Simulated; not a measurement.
# Zn4InGaO7: gradients and densities at the nuclei, part 2 of 2

Wanted: quadrupolar parameters for every site of Zn4InGaO7, with a sense of how robust they are. The cell is a computed entry of the Materials Project. Planned: a single point, then r2SCAN.

DFT, PBE, plane-wave PAW, default files, scalar-relativistic, as far as a step names no other. The steps go on from the part before.

### Step 3. Functional r2SCAN

File input.yaml:

```yaml
crystal:
  lattice:
    - [3.3278137995, 0.0, 0.0]
    - [-1.6639068997, 2.8819712894, 0.0]
    - [0.0, 0.0, 33.396091]
  atoms:
    - { symbol: Zn, position: [0.3333333333, 0.6666666667, 0.907773] }
    - { symbol: Zn, position: [0.6666666667, 0.3333333333, 0.092227] }
    - { symbol: Zn, position: [0.6666666667, 0.3333333333, 0.407773] }
    - { symbol: Zn, position: [0.3333333333, 0.6666666667, 0.592227] }
    - { symbol: Zn, position: [0.0, 0.0, 0.828948] }
    - { symbol: Zn, position: [0.0, 0.0, 0.171052] }
    - { symbol: Zn, position: [0.0, 0.0, 0.328948] }
    - { symbol: Zn, position: [0.0, 0.0, 0.671052] }
    - { symbol: In, position: [0.0, 0.0, 0.0] }
    - { symbol: In, position: [0.0, 0.0, 0.5] }
    - { symbol: Ga, position: [0.3333333333, 0.6666666667, 0.75] }
    - { symbol: Ga, position: [0.6666666667, 0.3333333333, 0.25] }
    - { symbol: O, position: [0.3333333333, 0.6666666667, 0.967201] }
    - { symbol: O, position: [0.6666666667, 0.3333333333, 0.032799] }
    - { symbol: O, position: [0.6666666667, 0.3333333333, 0.467201] }
    - { symbol: O, position: [0.3333333333, 0.6666666667, 0.532799] }
    - { symbol: O, position: [0.0, 0.0, 0.888896] }
    - { symbol: O, position: [0.0, 0.0, 0.111104] }
    - { symbol: O, position: [0.0, 0.0, 0.388896] }
    - { symbol: O, position: [0.0, 0.0, 0.611104] }
    - { symbol: O, position: [0.3333333333, 0.6666666667, 0.810013] }
    - { symbol: O, position: [0.6666666667, 0.3333333333, 0.189987] }
    - { symbol: O, position: [0.6666666667, 0.3333333333, 0.310013] }
    - { symbol: O, position: [0.3333333333, 0.6666666667, 0.689987] }
    - { symbol: O, position: [0.0, 0.0, 0.75] }
    - { symbol: O, position: [0.0, 0.0, 0.25] }
kpoints:
  mp_grid: { grid: [8, 8, 1] }
scf:
  occupations: { method: fermi_dirac, width: 0.02 }
hamiltonian:
  xc: r2scan
  pseudopotentials: { kind: paw }
output:
  forces: true
  stress: true
  populations: true
  efg:
    quadrupole_moments_barn: { Zn: 0.122, In: 0.772, Ga: 0.107, O: -0.02558 }
    contact_densities: true
```

Started as:

```sh
dft run input.yaml --threads 1 --pin off --max-ram 2560MiB --backend cpu --events-out ev --progress --plain --runs-dir out
```

What it wrote:

```text
Warning: RAYON_NUM_THREADS=1 ignored (pool sized by the plan → 1); use --threads N
In: output.efg is read without spin–orbit coupling, which moves field gradients at and beside such atoms by some per cent and up to a factor of two; PAW files take it under magnetization.noncollinear and magnetization.spin_orbit
Engine: dft, x86_64-unknown-linux-gnu
Pseudopotentials: kind: paw
Pseudopotential: Zn, paw, valence charge 12, recommended cutoff 500 eV (meta_gga), Zn.paw
Pseudopotential: In, paw, valence charge 13, recommended cutoff 500 eV (meta_gga), In.paw
Pseudopotential: Ga, paw, valence charge 13, recommended cutoff 500 eV (meta_gga), Ga.paw
Pseudopotential: O, paw, valence charge 6, recommended cutoff 500 eV (meta_gga), O.paw
Functional definition: r2SCAN
  parameter k0 = 0.174
  parameter k1 = 0.065
  parameter a1 = 4.9479
  exchange = r2scan_x(k0 = k0, k1 = k1, a1 = a1)
  correlation = r2scan_c
Crystal: 26 atoms, lattice volume = 320.291 Å³
Basis set: ecut = 500 eV, 8017 PW (Γ), exchange–correlation on 100×100×1000 points (64 copies of the dense FFT grid, shifted against one another)
Bands: 142, of which v1, the nominal top of the filled ones, is band 116 counted from 1 (115 counted from 0)
Symmetry: 24 space group operations
Space group: P63/mmc (ITA 194), of the structure as read, at distance tolerance 6.8e-5 Å
k-points: 10 of 64
Non-local potential: Zn, projectors of the file, l = 0: 2, l = 1: 2, l = 2: 3, l = 3: 1
Non-local potential: In, projectors of the file, l = 0: 2, l = 1: 2, l = 2: 2, l = 3: 2
Non-local potential: Ga, projectors of the file, l = 0: 2, l = 1: 2, l = 2: 3, l = 3: 1
Non-local potential: O, projectors of the file, l = 0: 2, l = 1: 2, l = 2: 1
PAW form: soft (Blöchl's): semilocal exchange-correlation on the pseudo side does not see the compensation charge
PAW frozen core: Zn, regenerated for the run's functional (the file was generated under x = pbe(κ = 0.804, μ = 0.2195149727645171), c = pbe(β = 0.06672455060314922))
PAW frozen core: In, regenerated for the run's functional (the file was generated under x = pbe(κ = 0.804, μ = 0.2195149727645171), c = pbe(β = 0.06672455060314922))
PAW frozen core: Ga, regenerated for the run's functional (the file was generated under x = pbe(κ = 0.804, μ = 0.2195149727645171), c = pbe(β = 0.06672455060314922))
PAW frozen core: O, regenerated for the run's functional (the file was generated under x = pbe(κ = 0.804, μ = 0.2195149727645171), c = pbe(β = 0.06672455060314922))
PAW one-centre angular grid: Zn, 590 points (default); XC on 261 of its mesh's 2673 points in the sphere
PAW one-centre angular grid: In, 590 points (default); XC on 289 of its mesh's 2783 points in the sphere
PAW one-centre angular grid: Ga, 590 points (default); XC on 160 Gauss nodes
PAW one-centre angular grid: O, 302 points (default); XC on 160 Gauss nodes
Initial density: superposition of atomic densities (neutral atoms: chi_scale 0, normalization atom), corrected by the library's trained network
Initial wavefunctions: pseudopotential atomic-orbital guess
Functional: x = r2scan, c = r2scan; τ floored in thin density (d = 2e-4 eV/Å³)
SCF iter   1: F=—  HF=-53378.670332 eV  |F-HF|=—  |Δ(HF+E_count)|=         —  Δρ=1.74e-2  dr2=5.23e-1  dr2_τ=6.76e-1  ethr=1.77e-3  ⟨swp⟩=5.9  Hψ=5263  notcnv=0  defer=9
preconditioner: auto → Resta (q_TF=auto, 2.586 Å⁻¹)  ε∞=5.4  [insulator: Δε(μ)=1.553 eV  Ē_g=15.017 eV  σ=0.020 eV  W_gap=1.00  n_scr=116 (ndim 8)  ℏωp=31.6 eV  f_vac=0.046  D(μ)=0.00/eV (n_scr^D=0)  ε∞_Penn≈5.4]
SCF iter   2: F=—  HF=-53378.897869 eV  |F-HF|=—  |Δ(HF+E_count)|=   2.28e-1  Δρ=5.46e-3  dr2=7.75e-2  dr2_τ=4.28e-3  ethr=2.26e-4  ⟨swp⟩=2.1  Hψ=2731  notcnv=0  defer=193
SCF iter   3: F=—  HF=-53378.884108 eV  |F-HF|=—  |Δ(HF+E_count)|=   1.38e-2  Δρ=4.33e-3  dr2=3.48e-2  dr2_τ=1.47e-3  ethr=3.34e-5  ⟨swp⟩=2.0  Hψ=2108  notcnv=0  defer=193
SCF iter   4: F=—  HF=-53378.877795 eV  |F-HF|=—  |Δ(HF+E_count)|=   6.31e-3  Δρ=5.65e-4  dr2=1.37e-3  dr2_τ=2.28e-4  ethr=1.50e-5  ⟨swp⟩=2.0  Hψ=1938  notcnv=0  defer=193
SCF iter   5: F=—  HF=-53378.877912 eV  |F-HF|=—  |Δ(HF+E_count)|=   1.17e-4  Δρ=3.03e-4  dr2=2.57e-4  dr2_τ=2.20e-5  ethr=5.90e-7  ⟨swp⟩=2.0  Hψ=2475  notcnv=0  defer=193
SCF iter   6: F=—  HF=-53378.878005 eV  |F-HF|=—  |Δ(HF+E_count)|=   9.29e-5  Δρ=1.72e-4  dr2=8.05e-5  dr2_τ=8.50e-6  ethr=1.11e-7  ⟨swp⟩=2.0  Hψ=2383  notcnv=0  defer=193
SCF iter   7: F=—  HF=-53378.877916 eV  |F-HF|=—  |Δ(HF+E_count)|=   8.94e-5  Δρ=3.77e-5  dr2=6.04e-6  dr2_τ=2.94e-7  ethr=3.47e-8  ⟨swp⟩=2.0  Hψ=2490  notcnv=0  defer=193
SCF iter   8: F=—  HF=-53378.877918 eV  |F-HF|=—  |Δ(HF+E_count)|=   1.65e-6  Δρ=2.21e-5  dr2=1.34e-6  dr2_τ=6.77e-8  ethr=2.60e-9  ⟨swp⟩=2.0  Hψ=2315  notcnv=0  defer=193
SCF iter   9: F=—  HF=-53378.877917 eV  |F-HF|=—  |Δ(HF+E_count)|=   8.49e-8  Δρ=1.03e-5  dr2=3.68e-7  dr2_τ=1.26e-8  ethr=5.75e-10  ⟨swp⟩=2.0  Hψ=2282  notcnv=0  defer=193
SCF iter  10: F=-53378.877917 eV  HF=-53378.877917 eV  |F-HF|=3.47e-8  |Δ(HF+E_count)|=   8.20e-8  Δρ=4.31e-6  dr2=5.73e-8  dr2_τ=3.21e-9  ethr=4.31e-11  ⟨swp⟩=10.1  Hψ=7908  notcnv=0
SCF 1 converged in 10 iterations: F = -53378.877917 eV  dr2 = 5.73e-8
SCF converged after 10 iterations
Free energy (F): -53378.877917 eV
Harris-Foulkes:  -53378.877917 eV  (|F-HF|=3.47e-8)
Internal energy: -53378.877917 eV  (E = F + TS)
E sigma→0 (E₀):  -53378.877917 eV
Fermi energy:    7.563029 eV
--- Per-component energies (eV) ---
  E_band       = -24.061671
  E_kinetic    = 4215.629745
  E_local      = -24897.695490  (includes V_loc(G=0)·N_el)
  E_nonlocal   = 7271.981697
  E_hartree    = 10428.460726
  E_xc         = -2524.201685
  E_vxc        = -2209.874821  (∫ρ·V_xc dr)
  E_paw        = -29489.843699  (= ΣΔE_a)
  E_vpaw       = -5397.439147  (= ΣTr[D̂ρ^β])
  E_aug_tail   = 0.014107  (compensation charges beyond the density's cutoff)
  E_vtau       = 136.416464  (kinetic-family band-sum trace: ∫τ·v_τ [+ j·A + Jᵃ·Aᵃ] dr)
  E_ewald      = -18381.940148
  E_core_change = -1.283171  (= ΣΔE_core)
  E_smearing   = -0.000000  (= −TS)
  E_closure    = -0.000000  (closes the sum)
  Σ components = -53378.877917   (vs F -53378.877917, Δ=0.00e0)
--- Forces (eV/Å), atoms counted from 1 ---
  atom   1  Zn     0.00000000     0.00000000    -0.03734945
  atom   2  Zn    -0.00000000    -0.00000000     0.03734945
  atom   3  Zn    -0.00000000    -0.00000000    -0.03734945
  atom   4  Zn     0.00000000     0.00000000     0.03734945
  atom   5  Zn    -0.00000000    -0.00000000    -0.03855939
  atom   6  Zn     0.00000000     0.00000000     0.03855939
  atom   7  Zn     0.00000000     0.00000000    -0.03855939
  atom   8  Zn    -0.00000000    -0.00000000     0.03855939
  atom   9  In    -0.00000000     0.00000000    -0.00000000
  atom  10  In     0.00000000     0.00000000     0.00000000
  atom  11  Ga    -0.00000000     0.00000000     0.00000000
  atom  12  Ga     0.00000000    -0.00000000    -0.00000000
  atom  13  O      0.00000000     0.00000000     0.04639432
  atom  14  O      0.00000000    -0.00000000    -0.04639432
  atom  15  O      0.00000000    -0.00000000     0.04639432
  atom  16  O      0.00000000     0.00000000    -0.04639432
  atom  17  O      0.00000000     0.00000000    -0.05500169
  atom  18  O      0.00000000    -0.00000000     0.05500169
  atom  19  O     -0.00000000    -0.00000000    -0.05500169
  atom  20  O      0.00000000     0.00000000     0.05500169
  atom  21  O     -0.00000000    -0.00000000    -0.05122466
  atom  22  O      0.00000000     0.00000000     0.05122466
  atom  23  O     -0.00000000     0.00000000    -0.05122466
  atom  24  O      0.00000000    -0.00000000     0.05122466
  atom  25  O      0.00000000     0.00000000     0.00000000
  atom  26  O     -0.00000000    -0.00000000    -0.00000000
  max |Σ_I F_I| component: 7.29e-17 eV/Å
--- Stress (GPa, compression-positive) ---
       -6.853109       0.000000      -0.000000
        0.000000      -6.853109      -0.000000
       -0.000000      -0.000000      -7.112586
  P = ⅓ Tr σ = -6.9396 GPa (-69.396 kbar)
--- PAW observables at the nuclei: V_zz in 10²¹ V/m², potentials from the cell's mean, atoms counted from 1 ---
  atom   1  Zn V_zz =    -0.326055   η = 0.0000   by run symmetry: allowed   C_q = -0.9618 MHz
            electrostatic potential = -3945.968430 V   contact ρ = 166433.835989 e/Å³
  atom   2  Zn V_zz =    -0.326055   η = 0.0000   by run symmetry: allowed   C_q = -0.9618 MHz
            electrostatic potential = -3945.968430 V   contact ρ = 166433.835989 e/Å³
  atom   3  Zn V_zz =    -0.326055   η = 0.0000   by run symmetry: allowed   C_q = -0.9618 MHz
            electrostatic potential = -3945.968430 V   contact ρ = 166433.835989 e/Å³
  atom   4  Zn V_zz =    -0.326055   η = 0.0000   by run symmetry: allowed   C_q = -0.9618 MHz
            electrostatic potential = -3945.968430 V   contact ρ = 166433.835989 e/Å³
  atom   5  Zn V_zz =    -0.673476   η = 0.0000   by run symmetry: allowed   C_q = -1.9867 MHz
            electrostatic potential = -3945.911938 V   contact ρ = 166433.452869 e/Å³
  atom   6  Zn V_zz =    -0.673476   η = 0.0000   by run symmetry: allowed   C_q = -1.9867 MHz
            electrostatic potential = -3945.911938 V   contact ρ = 166433.452869 e/Å³
  atom   7  Zn V_zz =    -0.673476   η = 0.0000   by run symmetry: allowed   C_q = -1.9867 MHz
            electrostatic potential = -3945.911938 V   contact ρ = 166433.452869 e/Å³
  atom   8  Zn V_zz =    -0.673476   η = 0.0000   by run symmetry: allowed   C_q = -1.9867 MHz
            electrostatic potential = -3945.911938 V   contact ρ = 166433.452869 e/Å³
  atom   9  In V_zz =    +6.802571   η = 0.0000   by run symmetry: allowed   C_q = +126.9828 MHz
            electrostatic potential = -7938.849333 V   contact ρ = 1132185.786914 e/Å³
  atom  10  In V_zz =    +6.802571   η = 0.0000   by run symmetry: allowed   C_q = +126.9828 MHz
            electrostatic potential = -7938.849333 V   contact ρ = 1132185.786914 e/Å³
  atom  11  Ga V_zz =    -3.883567   η = 0.0000   by run symmetry: allowed   C_q = -10.0478 MHz
            electrostatic potential = -4132.378533 V   contact ρ = 187213.026048 e/Å³
  atom  12  Ga V_zz =    -3.883567   η = 0.0000   by run symmetry: allowed   C_q = -10.0478 MHz
            electrostatic potential = -4132.378533 V   contact ρ = 187213.026048 e/Å³
  atom  13  O  V_zz =    +0.994682   η = 0.0000   by run symmetry: allowed   C_q = -0.6152 MHz
            electrostatic potential = -624.359256 V   contact ρ = 2152.659625 e/Å³
  atom  14  O  V_zz =    +0.994682   η = 0.0000   by run symmetry: allowed   C_q = -0.6152 MHz
            electrostatic potential = -624.359256 V   contact ρ = 2152.659625 e/Å³
  atom  15  O  V_zz =    +0.994682   η = 0.0000   by run symmetry: allowed   C_q = -0.6152 MHz
            electrostatic potential = -624.359256 V   contact ρ = 2152.659625 e/Å³
  atom  16  O  V_zz =    +0.994682   η = 0.0000   by run symmetry: allowed   C_q = -0.6152 MHz
            electrostatic potential = -624.359256 V   contact ρ = 2152.659625 e/Å³
  atom  17  O  V_zz =    -0.388002   η = 0.0000   by run symmetry: allowed   C_q = +0.2400 MHz
            electrostatic potential = -624.193144 V   contact ρ = 2151.977477 e/Å³
  atom  18  O  V_zz =    -0.388002   η = 0.0000   by run symmetry: allowed   C_q = +0.2400 MHz
            electrostatic potential = -624.193144 V   contact ρ = 2151.977477 e/Å³
  atom  19  O  V_zz =    -0.388002   η = 0.0000   by run symmetry: allowed   C_q = +0.2400 MHz
            electrostatic potential = -624.193144 V   contact ρ = 2151.977477 e/Å³
  atom  20  O  V_zz =    -0.388002   η = 0.0000   by run symmetry: allowed   C_q = +0.2400 MHz
            electrostatic potential = -624.193144 V   contact ρ = 2151.977477 e/Å³
  atom  21  O  V_zz =    +1.571206   η = 0.0000   by run symmetry: allowed   C_q = -0.9718 MHz
            electrostatic potential = -624.197852 V   contact ρ = 2152.094174 e/Å³
  atom  22  O  V_zz =    +1.571206   η = 0.0000   by run symmetry: allowed   C_q = -0.9718 MHz
            electrostatic potential = -624.197852 V   contact ρ = 2152.094174 e/Å³
  atom  23  O  V_zz =    +1.571206   η = 0.0000   by run symmetry: allowed   C_q = -0.9718 MHz
            electrostatic potential = -624.197852 V   contact ρ = 2152.094174 e/Å³
  atom  24  O  V_zz =    +1.571206   η = 0.0000   by run symmetry: allowed   C_q = -0.9718 MHz
            electrostatic potential = -624.197852 V   contact ρ = 2152.094174 e/Å³
  atom  25  O  V_zz =   -10.924021   η = 0.0000   by run symmetry: allowed   C_q = +6.7567 MHz
            electrostatic potential = -623.655394 V   contact ρ = 2151.540155 e/Å³
  atom  26  O  V_zz =   -10.924021   η = 0.0000   by run symmetry: allowed   C_q = +6.7567 MHz
            electrostatic potential = -623.655394 V   contact ρ = 2151.540155 e/Å³
--- Band table (eV; the first three rows and the last of 10) ---
  k-point 0: bands = ["-13.0949", "-13.0948", "-11.8746", "-11.8737", "-11.5380", "-11.5213", "-11.4783", "-11.4598", "-11.1900", "-11.1891", "-11.1100", "-11.1076", "-10.7848", "-10.7840", "-7.3095", "-7.3095", "-7.3095", "-7.3095", "-6.8687", "-6.8687", "-6.8687", "-6.8687", "-6.4692", "-6.4692", "-6.2961", "-6.2961", "-6.2961", "-6.2961", "-6.2051", "-6.2051", "-5.9586", "-5.9586", "-5.9586", "-5.9586", "1.1710", "1.1771", "1.3495", "1.3514", "1.5252", "1.5252", "1.5252", "1.5252", "1.5428", "1.5540", "1.5540", "1.5540", "1.5540", "1.5783", "1.6522", "1.6522", "1.6525", "1.6525", "1.6584", "1.6584", "1.6587", "1.6587", "1.6765", "1.8582", "1.8612", "2.0344", "2.5830", "2.5830", "2.5884", "2.5884", "2.5905", "2.5905", "2.5973", "2.5973", "2.6630", "2.6630", "2.6705", "2.6705", "2.6733", "2.6733", "2.6794", "2.6794", "2.7461", "2.7963", "3.8241", "3.9916", "3.9916", "3.9916", "3.9916", "3.9935", "4.0829", "4.3927", "4.6666", "4.9586", "5.4603", "5.4603", "5.4605", "5.4605", "5.6102", "5.9907", "5.9907", "5.9919", "5.9919", "5.9950", "6.2234", "6.3831", "6.3831", "6.3937", "6.3937", "6.4021", "6.4021", "6.4114", "6.4114", "6.5533", "6.8243", "6.8243", "6.8303", "6.8303", "6.8435", "6.8435", "6.8491", "6.8491", "8.2450", "8.7483", "8.8352", "9.7481", "9.8434", "10.8008", "10.8338", "11.4521", "12.1381", "12.3110", "12.4788", "12.4940", "13.1193", "13.1587", "16.4531", "16.5265", "16.6530", "16.7565", "17.5583", "17.5583", "17.5584", "17.5584", "18.6626", "18.6814", "18.8747", "19.0299"]
[... 3 lines left out ...]
--- Löwdin populations: 26 sites ---
  site symbol       q [e]
     0     Zn     10.5315
     1     Zn     10.5315
     2     Zn     10.5315
     3     Zn     10.5315
     4     Zn     10.5270
     5     Zn     10.5270
     6     Zn     10.5270
     7     Zn     10.5270
     8     In     11.8199
     9     In     11.8199
    10     Ga     12.0055
    11     Ga     12.0055
    12      O      6.9100
    13      O      6.9100
    14      O      6.9100
    15      O      6.9100
    16      O      7.2630
    17      O      7.2630
    18      O      7.2630
    19      O      7.2630
    20      O      7.0974
    21      O      7.0974
    22      O      7.0974
    23      O      7.0974
    24      O      6.7313
    25      O      6.7313
  spilling = 0.006772 (of n_electrons = 232.000000)
```

Wall time 1.8 min (1 thread of Intel Xeon Platinum 8259CL at 2.50GHz (Skylake/Cascade Lake), shared host); peak memory 1.6 GiB.

At the end: gap on the mesh 1.40 eV, largest force 0.055 eV/Å, pressure -6.9 GPa.

Against step 2 (V_zz in 10²¹ V/m²):

```csv
site,atoms,"V_zz, PBE","V_zz, r2SCAN","η, PBE","η, r2SCAN"
Zn1,"1, 2, 3, …",-0.34,-0.33,0.00,0.00
Zn5,"5, 6, 7, …",-0.66,-0.67,0.00,0.00
In,"9, 10",6.94,6.80,0.00,0.00
Ga,"11, 12",-3.96,-3.88,0.00,0.00
O13,"13, 14, 15, …",1.21,0.99,0.00,0.00
O17,"17, 18, 19, …",-0.39,-0.39,0.00,0.00
O21,"21, 22, 23, …",1.54,1.57,0.00,0.00
O25,"25, 26",-10.74,-10.92,0.00,0.00
```

The sizes of the gradients above 0.15 moved by 1.9 % in the median, 18 % at the site that moves most (small gradients counted from 0.15; O13, 1.21 to 0.99). The cutoff follows the datasets, from 420 to 500 eV.

### Step 4. Simulated spectra, from step 2

⁷¹Ga (I = 3/2, Q = 107.0 mb) in zero field: pure quadrupole lines, for atoms at rest. Strengths are squared matrix elements for a powder, against the strongest line of the same site.

```csv
site,count,line (MHz),strength
Ga,2,5.12,1.00
```

### Step 5. Outcome

This closing draws on all 2 parts.

| quantity | value |
| --- | --- |
| state (step 2) | gap on the mesh 0.95 eV, largest force 0.047 eV/Å, pressure -0.6 GPa |
| V_zz by site, step 2 (10²¹ V/m²) | Zn1 -0.34, Zn5 -0.66, In 6.94, Ga -3.96, O13 1.21, O17 -0.39, O21 1.54, O25 -10.74 |
| largest C_Q in size, step 2 | 129 MHz, ¹¹⁵In at In |
| step 3 (functional r2SCAN) against step 2 | 1.9 % in the median, 18 % at the site that moves most (small gradients counted from 0.15; O13, 1.21 to 0.99) |

Site O25 (3 Ga at 1.92 Å; also 2 Zn at 2.64 Å) carries the largest gradient. With so small a gap the gradients can converge slowly in k; no denser mesh was tried here. Between PBE and r2SCAN the gradients differ by up to 18 % at the worst site (1.9 % in the median). The ⁷¹Ga zero-field lines reach up to 5.12 MHz, for nuclei at rest; thermal motion mostly lowers such lines a little. With a gap of 1.0 eV on this mesh, small gradients can still move by 0.1 × 10²¹ V/m² or more as the k-mesh gets denser. The program warns that gradients near heavy atoms lack spin–orbit coupling.

These are semilocal Kohn-Sham gaps, which aren't the measured quantity. Such gaps usually fall short of the measured ones.
